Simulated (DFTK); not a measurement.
HfRu under changes of volume

One of the cells (16.896 Å³/atom); the others are scaled copies at fixed shape and fractional positions:

```
Hf Ru
1.0
     3.23300    0.00000    0.00000
     0.00000    3.23300    0.00000
     0.00000    0.00000    3.23300
Hf Ru
1 1
Direct
  0.00000 0.00000 0.00000
  0.50000 0.50000 0.50000
```

* Program: DFTK 0.8.2
* Functional: PBE
* Potentials or basis: dojo.nc.sr.pbe.v0_4_1.standard.upf (PBE)
* Cutoff: 1143 eV
* k mesh: 8 × 8 × 8
* Occupations: fermi-dirac, width 0.05 eV
* Spin: no spin polarisation

| volume (Å³/atom) | energy over the lowest point (meV/atom) | pressure (GPa) |
| --- | --- | --- |
| 15.882 | ? | ? |
| 16.220 | 32.37 | 12.0 |
| 16.558 | 11.98 | 7.1 |
| 16.896 | 1.51 | 2.7 |
| 17.234 | 0.00 | -1.3 |
| 17.572 | 6.53 | -4.9 |
| 17.910 | 20.25 | -8.1 |

Problem. What does the run at 15.882 Å³/atom give?

Solution. Energy over the lowest point 63.59 meV/atom; pressure 17.3 GPa.

Worked out: A Birch-Murnaghan fit of order 3 (a polynomial in V^(-2/3)) to the other rows has its minimum at 17.12 Å³/atom with B0 = V·E''(V) = 199 GPa and B' = 4.4. It gives 63.86 meV/atom at 15.882 Å³/atom, against the run's 63.59, and -dE/dV = 17.8 GPa, against 17.3.

Energies are extrapolated to zero smearing.

Cost: 7 timed runs behind this (PBE single point; inputs of 2 atoms) took 43 to 45 s of wall time each (median 44 s), on one thread of AMD EPYC 9R14 (Zen 4). Launch command: `julia --threads=1 run.jl`. The hosts were shared with other jobs.
